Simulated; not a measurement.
The system is LiO.

```xyz
2
Lattice="2.5381 0.0000 0.0000 0.0000 2.5381 0.0000 0.0000 0.0000 2.5381" Properties=species:S:1:pos:R:3 pbc="T T T"
O     0.0000    0.0000    0.0000
Li    1.2691    1.2691    1.2691
```

The cell comes from a database or a generator and needn't be the stable form of this composition.

Program: an electronic-structure code. Alike in all runs: task single point; level HSE(alpha, omega); potentials or basis all-electron PAW datasets made for the crystal; no spin polarisation; cell as given; k mesh 5 × 5 × 5; cutoff (eV) 340; smearing fermi-dirac 0.05 eV; the mesh is coarse, so values aren't converged.

Q: Order these runs on this cell by their pressure, lowest first.
A. share of exact exchange 0.25
B. share of exact exchange 0.5
C. share of exact exchange 0.4
D. share of exact exchange 0.15
E. share of exact exchange 0.05

A: B (-14.6 GPa), C (-12.9 GPa), A (-10.2 GPa), D (-8.5 GPa), E (-6.7 GPa).

Caveats: all runs use coarse meshes; the k mesh is thin for a metal, which can move the energy by tens of meV per atom; an odd number of electrons without spin polarisation forces a metal; a magnetic or distorted state may lie lower.

Runs at the PBE level aren't shown here.

Cost: 5 timed runs behind this (HSE(alpha single point; inputs of 2 atoms) needed 12 to 15 s of wall time each (median 14 s), on one thread of Arm Neoverse V1. Launch command: `dft run input.yaml --threads 1 --pin off --max-ram 3072MiB --backend cpu --events-out ev --progress --plain --runs-dir out`. The hosts were shared with other jobs. The program was a development build.
